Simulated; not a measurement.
Level of theory: DFT PBE, scalar-relativistic, plane waves, PAW.

Settings: cutoff 420 eV, Γ-centred mesh 8×8×6 on the computed 4-atom cell, Gaussian smearing of 0.02 eV; no spin polarisation.

```
CELL_PARAMETERS angstrom
3.90929 0.00000 0.00000
0.00000 3.90929 0.00000
0.00000 0.00000 5.52212
ATOMIC_POSITIONS crystal
Zn 0.50000 0.00000 0.83097
Zn 0.00000 0.50000 0.23694
Se 0.00000 0.00000 0.50000
S 0.50000 0.50000 0.00000
```

**Question.** Is this geometry at equilibrium? Which atom feels the largest force?

**Answer.** It isn't. Atom 1 (Zn) feels (0.00, 0.00, -2.62) eV/Å, 2.620 eV/Å in size.

**Question.** Give all forces and the stress.

**Answer.**
```tsv
atom	Fx	Fy	Fz
Zn1	0.000	0.000	-2.620
Zn2	0.000	0.000	0.767
Se3	0.000	0.000	0.702
S4	0.000	0.000	1.151
```
Stress (GPa, compression positive):
```
0.80 0.00 0.00
0.00 9.30 0.00
0.00 0.00 1.36
```

Timing: the PBE single point behind this (4 atoms in its input) took 24 s of wall time on one thread (processor not recorded). The program was a development build.
